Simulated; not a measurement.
## Zr3Si2: do energies and stresses tell the same story?

Method: DFT PBE, scalar-relativistic, plane waves, PAW.

Cutoff 420 eV; k points 6×6×10 on the computed 10-atom cell (Γ-centred); Gaussian smearing, width 0.10 eV; no spin polarisation.

Relaxed cell: P4/mbm, a = 7.121 Å, b = 7.121 Å, c = 3.695 Å, α = 90.00°, β = 90.00°, γ = 90.00°, 10 atoms in the primitive cell. Whether it is the stable form of this composition wasn't checked.

Energies at zero smearing and pressures from the stress tensor, at volumes with shape and atoms relaxed:
| V (Å³/atom) | E − E(first) (meV/atom) | P (GPa) |
| --- | --- | --- |
| 16.490 | 0.00 | 21.69 |
| 17.052 | -63.94 | 14.98 |
| 17.614 | -106.06 | 9.22 |
| 18.176 | -129.37 | 4.26 |
| 18.739 | -136.53 | 0.00 |
| 19.301 | -129.85 | -3.66 |
| 19.863 | -111.29 | -6.83 |
| 20.612 | -70.74 | -10.39 |

Question: Check P = −dE/dV between neighbouring volumes, and get the bulk modulus from the pressures alone.

Answer: With 1 eV/Å³ = 160.2 GPa:
```
middle V (Å³/atom)  −ΔE/ΔV (GPa) mean P (GPa)
            16.771        18.224        18.335
            17.333        12.002        12.102
            17.895         6.644         6.742
            18.457         2.040         2.133
            19.020        -1.903        -1.831
            19.582        -5.290        -5.245
            20.238        -8.667        -8.608
```

The two differ by 0.11 GPa at most. The mean of two end pressures misses the average over a step by about ΔV² P″/12, up to 0.08 GPa here; with that taken off 0.04 GPa remains. The stress is the derivative of the free energy, not of the energy at zero smearing, and with free energies 0.00 GPa remains. Around V = 18.739 Å³/atom, the two neighbours give B = −V ΔP/ΔV = 18.739 × 7.93 / 1.124 = 132.1 GPa, against B0 = 131.5 GPa from the Birch–Murnaghan fit of the energies.

Wall-clock times with 10 atoms in the input, where recorded: PBE fixed-volume relaxation (7 runs), 91 s to 2.1 min each; PBE cell relaxation, 2.2 min; PBE single point, 2.2 min. They ran on 2 threads of Arm Neoverse V1. Launch command: `dft run input.yaml --threads 2 --pin off --max-ram 5120MiB --backend cpu --events-out ev --progress --plain --runs-dir out`. This isn't a like-for-like benchmark. The hosts were shared with other jobs. The program was a development build.
